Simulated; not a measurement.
# NbMoW: band structure with PBEsol

The system is NbMoW.

```xyz
3
Lattice="0.0000 2.2732 6.8082 1.6043 0.0000 6.8082 1.6043 2.2732 0.0000" Properties=species:S:1:pos:R:3 pbc="T T T"
W     1.6043    2.2732    9.0286
Mo    1.6043    2.2732    0.0443
Nb    1.6043    2.2732    4.5435
```

The cell comes from a database or a generator and needn't be the stable form of this composition.

* Program: an electronic-structure code
* Task: band structure
* Functional: PBEsol
* Potentials or basis: built-in PAW
* Cutoff: 420 eV (not typed: the program's choice for these potentials)
* k mesh: 10 × 10 × 10
* Occupations: fermi-dirac, width 0.05 eV
* Spin: no spin polarisation
* Path: [["G", "Y", "T", "Z", "G", "X", "A1", "Y"], ["T", "X1"], ["X", "A", "Z"], ["L", "G"]]
* Points for each segment of the path: 14

```json
{
 "Pressure": "-7.1 GPa",
 "Largest force": "0.173 eV/Å",
 "Band gap on the k mesh": "none (metal or under the smearing width)"
}
```

Forces in eV/Å, atoms in the order of the input:
```
W    0.000  0.000  0.173
Mo   0.000  0.000 -0.151
Nb   0.000  0.000 -0.021
```

Stress tensor (GPa, compression positive):
```
-7.19  0.00  0.00
 0.00 -6.98  0.00
 0.00  0.00 -7.11
```

Levels at the corners of the path, in eV from the Fermi level:
```csv
point,band 16,band 17,band 18,band 19,band 20,band 21,band 22,band 23,band 24,band 25
Γ,-2.58,-1.85,-0.64,-0.59,-0.54,-0.36,-0.09,1.86,2.02,2.41
Y,-3.72,-3.52,-2.70,1.71,1.77,1.86,2.12,2.36,2.88,3.35
T,-3.62,-1.90,-1.33,-1.11,-0.91,0.88,1.27,4.31,5.12,5.18
Z,-2.76,-1.33,-0.87,-0.74,-0.61,0.02,1.23,1.45,1.81,2.00
Γ,-2.58,-1.85,-0.64,-0.59,-0.54,-0.36,-0.09,1.86,2.02,2.41
X,-3.06,-2.18,-1.96,-1.59,-1.30,2.28,2.48,2.63,2.91,3.47
A1,-2.97,-2.67,-2.55,-0.94,-0.87,-0.40,2.23,2.92,2.95,3.45
Y,-3.72,-3.52,-2.70,1.71,1.77,1.86,2.12,2.36,2.88,3.35
T,-3.62,-1.90,-1.33,-1.11,-0.91,0.88,1.27,4.31,5.12,5.18
X1,-3.06,-2.18,-1.96,-1.59,-1.30,2.28,2.48,2.63,2.91,3.47
X,-3.06,-2.18,-1.96,-1.59,-1.30,2.28,2.48,2.63,2.91,3.47
A,-2.97,-2.67,-2.55,-0.94,-0.87,-0.40,2.23,2.92,2.95,3.45
Z,-2.76,-1.33,-0.87,-0.74,-0.61,0.02,1.23,1.45,1.81,2.00
L,-2.67,-2.55,-2.05,-0.60,-0.35,1.73,1.84,2.29,2.69,3.22
Γ,-2.58,-1.85,-0.64,-0.59,-0.54,-0.36,-0.09,1.86,2.02,2.41
```

It took 20 s on 2 threads of Arm Neoverse V1, with other jobs on the host, peak memory 0.51 GiB.

Caveat: spin-orbit coupling is left out, which moves the levels of the heavy elements; the PAW data sets come from PBE, with cores solved anew for the run's functional, which leaves a small shift of forces and pressure.
